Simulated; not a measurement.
TiGa:

```
Ga Ti
1.0
     2.79596    0.00000    0.00000
     0.00000    2.79596    0.00000
     0.00000    0.00000    3.95289
Ga Ti
1 1
Direct
  0.00000 0.00000 0.00000
  0.50000 0.50000 0.50000
```

The cell comes from a database or a generator and needn't be the stable form of this composition.

- Program: an electronic-structure code
- Task: single point
- Functional: PBE
- Potentials or basis: built-in PAW
- Cutoff: 420 eV (not typed: the program's choice for these potentials)
- k mesh: 9 × 9 × 7
- Occupations: fermi-dirac, width 0.05 eV
- Spin: no spin polarisation

On this cell: pressure 2.3 GPa; largest force under 0.003 eV/Å; band gap on the k mesh none (metal or under the smearing width).

The same run follows on a disturbed copy (atoms moved at random, drawn with an rms of 0.05 Å):

```
CELL_PARAMETERS angstrom
2.79596 0.00000 0.00000
0.00000 2.79596 0.00000
0.00000 0.00000 3.95289
ATOMIC_POSITIONS crystal
Ga 0.99424 0.00648 0.99819
Ti 0.50032 0.51625 0.50440
```

Q: What changes?

A: The energy (extrapolated to zero smearing) moves by +2.2 meV/atom; pressure 2.4 GPa; largest force 0.223 eV/Å; band gap on the k mesh none (metal or under the smearing width).

Forces in eV/Å, atoms in the order of the input:
```
Ga   0.069  0.112  0.180
Ti  -0.069 -0.112 -0.180
```

Stress tensor (GPa, compression positive):
```
2.36 0.01 0.03
0.01 2.35 0.06
0.03 0.06 2.45
```

Of two timed runs behind this (PBE single point; inputs of 2 atoms), the shorter took 1.3 s of wall time and the longer 5.9 s, on 2 threads of Arm Neoverse V1. Launch command: `dft run input.yaml --threads 2 --pin off --max-ram 5120MiB --backend cpu --events-out ev --progress --plain --runs-dir out`. The hosts were shared, and the program was a development build.
